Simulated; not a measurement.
## LaRhSi₃

Level of theory: DFT, PBE, scalar-relativistic, no spin polarisation; plane waves to 420 eV with PAW datasets, 10×10×10 k-mesh, Gaussian smearing of 0.05 eV; PAW files: the program's generated set soft_2.

```cif
data_structure
_symmetry_space_group_name_H-M 'P 1'
_symmetry_Int_Tables_number 1
_cell_length_a 5.7940
_cell_length_b 5.7940
_cell_length_c 5.7940
_cell_angle_alpha 136.586
_cell_angle_beta 136.586
_cell_angle_gamma 63.075
_cell_volume 90.71
loop_
_atom_site_label
_atom_site_type_symbol
_atom_site_fract_x
_atom_site_fract_y
_atom_site_fract_z
_atom_site_occupancy
La1 La 0.99998 0.99998 0.00000 1
Rh1 Rh 0.65425 0.65425 0.00000 1
Si1 Si 0.41119 0.41119 0.00000 1
Si2 Si 0.26229 0.76229 0.50000 1
Si3 Si 0.76229 0.26229 0.50000 1
```

The chain of runs began from a structure of the Materials Project database, expanded in volume; all values here are this work's own. Such entries can be computed or ordered models and not known phases.

Problem. Which orbitals carry the states at the Fermi level, and how many states are there?

Solution. Within 0.1 eV of it: Si 3p 44 %, Rh 4d 19 %, La 5d 18 % (shares among the projected shells). The density of states at the Fermi level is about 1.9 states/eV per cell, averaged over 0.3 eV.

Density of states (tetrahedra, averaged over 0.5 eV; states/eV per cell of 5 atoms; energy in eV from the Fermi level):

```csv
E (eV),DOS
-5.60,0.1
-5.10,1.7
-4.60,3.7
-4.10,4.7
-3.60,4.2
-3.10,3.8
-2.60,5.1
-2.10,3.9
-1.60,3.2
-1.10,2.8
-0.60,1.7
-0.10,1.7
0.40,1.7
0.90,1.8
1.40,2.7
1.90,7.5
2.40,17.2
2.90,7.7
3.40,5.2
3.90,4.3
4.40,4.0
4.90,3.1
```

These numbers lack spin–orbit coupling.

The PBE single point behind this (5 atoms in its input) took 50 s of wall time on 4 threads of Arm Neoverse V2, with a peak memory of 0.87 GiB. Launch command: `dft run input.yaml --threads 4 --pin off --max-ram 7168MiB --backend cpu --events-out ev --progress --plain --runs-dir out`. The host was shared with other jobs. The program was a development build.
